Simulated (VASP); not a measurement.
Runs of VASP 6.6.1 on Li2Se. It takes space group Fm-3m (No. 225, cubic). Conventional cell: a = 6.005 Å, b = 6.005 Å, c = 6.005 Å, α = 90.00°, β = 90.00°, γ = 90.00°. Around Se (site symmetry m-3m) lie 8 Li at 2.60 Å. Li (site symmetry -43m) is surrounded by 4 Se at 2.60 Å. 

```tsv
task	level	potentials or basis	spin	cell	k mesh	cutoff (eV)	grid for exact exchange (PRECFOCK)	exchange at q = 0	mesh quality	gap on the mesh (eV)	pressure (GPa)	relaxed volume (Å³/atom)
relaxation of cell and atoms	PBEsol	VASP PAW PBE potentials, release 64 (Se, Li_sv)	off	relaxed	8 × 8 × 8	600	-	-	not flagged	2.81	0.0	17.52
band structure	r2SCAN0	VASP PAW PBE potentials, release 64 (Se, Li_sv)	off	as given	4 × 4 × 4	520	Fast	truncated	coarse	4.81	-	-
band structure	LDA	VASP PAW LDA potentials, release 64 (Se, Li_sv)	off	as given	8 × 8 × 8	520	-	-	not flagged	2.81	-	-
band structure	PBEsol	VASP PAW PBE potentials, release 64 (Se, Li_sv)	off	as given	8 × 8 × 8	520	-	-	not flagged	2.83	-	-
relaxation of cell and atoms	LDA	VASP PAW LDA potentials, release 64 (Se, Li_sv)	off	relaxed	8 × 8 × 8	600	-	-	not flagged	(a)	0.0	16.65
Born charges and dielectric tensor	PBEsol	VASP PAW PBE potentials, release 64 (Se, Li_sv)	off	as given	8 × 8 × 8	520	-	-	not flagged	2.83	-	-
```

Alike in all rows: smearing fermi-dirac 0.05 eV.

Q: Fill in the values left out.

A: (a) 2.74.

Caveats: some runs use coarse meshes; the cutoff is under 1.25 times the usual one of these potentials, so pressure, stress and relaxed cells hold a basis-set (Pulay) error; the PAW data sets were made with another functional, which shifts forces and pressure a little (some runs).

A k mesh can miss the band edges, and the runs leave out spin-orbit coupling on Se.

Runs at the PBE level aren't shown here.

Time and hardware: 6 timed runs behind this (inputs of 3 atoms) took 20 s to 6.4 min of wall time each (median 36 s), on one MPI rank of Intel Xeon 6975P-C (Granite Rapids) or Intel Xeon Platinum 8488C (Sapphire Rapids). Among them: LDA band structure, 20 s; PBEsol band structure, 22 s; PBEsol cell relaxation, 30 s; LDA cell relaxation, 42 s; r2SCAN0 band structure, 6.4 min. Launch command: `mpirun -np 1 vasp_std > vasp.out`. Each time covers all that its run computed. The hosts were shared with other jobs, which can slow a run.
